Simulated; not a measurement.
Input and command of a calculation (plane waves; scalar-relativistic PAW potentials unless the input names others):

```yaml
crystal:
  lattice:
    - [2.0380847476, 1.1766887776, 3.6407360708]
    - [-2.0380847476, 1.1766887776, 3.6407360708]
    - [0.0, -2.3533775553, 3.6407360708]
  atoms:
    - { symbol: Pb, position: [0.9747718967, 0.9747718967, 0.9747718967] }
    - { symbol: S, position: [0.4808294333, 0.4808294333, 0.4808294333] }
basis:
  ecutwfc: 420
kpoints:
  mp_grid: { grid: [9, 9, 9] }
hamiltonian:
  xc: gga
scf:
  occupations: { method: gaussian, width: 0.02 }
  max_iter: 75
output:
  forces: true
  eigenvalues: true
  stress: true
```

```bash
dft run input.yaml --threads 1 --pin off --max-ram 1331MiB --backend cpu --events-out ev --progress --plain --runs-dir out
```

Task: Will this input run?

Result: The program refuses it, because of an unknown functional (hamiltonian.xc: "pbesol" → "gga"). With the sound run's settings it is accepted.

Abridged log:
```
Error: YAML parse error: error: line 14 column 7: hamiltonian.xc: unknown variant `gga`, expected one of `lda`, `lda-pw`, `pw92`, `pbe`, `pbesol`, `rpbe`, `revpbe`, `blyp`, `pbe0`, `revpbe0`, `b3lyp`, `b3lyp5`, `hse06`, `wpbeh`, `hiss`, `lc_wpbe`, `cam_b3lyp`, `hf`, `r2scan`, `r2scanh`, `r2scan0`, `r2scan50`
  --> <input>:14:7
   |
12 |   mp_grid: { grid: [9, 9, 9] }
13 | hamiltonian:
14 |   xc: gga
   |       ^ hamiltonian.xc: unknown variant `gga`, expected one of `lda`, `lda-pw`, `pw92`, `pbe`, `pbesol`, `rpbe`, `revpbe`, `blyp`, `pbe0`, `revpbe0`, `b3lyp`, `b3lyp5`, `hse06`, `wpbeh`, `hiss`, `lc_wpbe`, `cam_b3lyp`, `hf`, `r2scan`, `r2scanh`, `r2scan0`, `r2scan50`
15 | scf:
16 |   occupations: { method: gaussian, width: 0.02 }
   |
```